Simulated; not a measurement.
Point defect: H interstitial in Ga2O3

All numbers below come from DFT PBE, scalar-relativistic, plane waves, PAW. (420 eV cutoff, 2×2×2 k-mesh, shifted by half a step, Gaussian smearing of 0.01 eV, collinear spin in charge 0 alone)

Host crystal, relaxed:

```
Ga O
1.0
     2.52881    1.46001    4.54087
    -2.52881    1.46001    4.54087
     0.00000   -2.92002    4.54087
Ga O
4 6
Cartesian
  0.0000 0.0000 11.6588
  0.0000 0.0000 8.7751
  0.0000 0.0000 1.9638
  0.0000 0.0000 4.8475
  0.7665 1.5923 5.6761
  0.9957 -1.4600 5.6761
  -1.7623 -0.1323 5.6761
  -0.7665 -1.5923 7.9465
  1.7623 0.1323 7.9465
  -0.9957 1.4600 7.9465
```

Supercell of 40 atoms, rows in host cell vectors: -1 1 1; 1 -1 1; 1 1 -1. Atoms relax at the host's cell, keeping the symmetry that the supercell leaves at the site. The cell is small, so energies carry finite-size errors of tenths of an eV. The host's Kohn–Sham gap is 2.40 eV. Atoms are taken from and returned to the elements' standard states. Charged cells are corrected for image charges with the computed static dielectric tensor (mean 16.4) and aligned with the host's potential at far atoms (alignment terms reach 0.10 eV; the program doubts the alignment in some charges, where it is up to 0.10 eV). No band-filling term is added, and the Fermi level counts from the host's valence band top.

Defect: H interstitial set at (0.042, 0.375, 0.708) of the host cell. In charges +1, 0, -1 some atom moved by up to 1.8 Å, so the relaxed defect can differ in kind from the start. Before relaxation its nearest neighbours are 1 Ga at 1.71 Å, 3 O at 1.71 Å, 1 Ga at 1.90 Å, 1 O at 1.92 Å.

```json
{"charge": "+1", "E_f at the valence band top (eV)": "-1.52", "over the neutral state (eV)": "-4.64", "moment (μB)": "0.00", "largest move (Å)": "1.06", "atoms near the site": "1 O at 1.00 Å"}
{"charge": "0", "E_f at the valence band top (eV)": "3.12", "over the neutral state (eV)": "0.00", "moment (μB)": "1.00", "largest move (Å)": "1.77", "atoms near the site": "2 Ga at 1.97 Å, 3 O at 2.15 Å, 3 O at 2.16 Å"}
{"charge": "-1", "E_f at the valence band top (eV)": "5.69", "over the neutral state (eV)": "2.57", "moment (μB)": "0.00", "largest move (Å)": "1.78", "atoms near the site": "2 Ga at 1.70 Å, 6 O at 2.25 Å"}
```

Among the charges computed the stable one is +1 at the valence band top and stays so across the gap. Other sites of the defect weren't tried.

Time and hardware: 7 of the runs behind this (inputs of 2 to 41 atoms) took 3.1 s to 5.2 min of wall time each (median 39 s), on 1 to 4 threads of Arm Neoverse V2 or Intel Xeon Platinum 8488C (Sapphire Rapids), where recorded. Among them: PBE single point (40 atoms), 3.1 s on 4 threads; PBE relaxation (3 runs, 41 atoms), 79 s to 5.2 min each on 4 threads. Launch command of the longest: `dft run input.yaml --threads 4 --pin off --max-ram 10240MiB --backend cpu --events-out ev --progress --plain --runs-dir out`. This isn't a like-for-like benchmark. Some machines were shared with other jobs. The program was a development build.
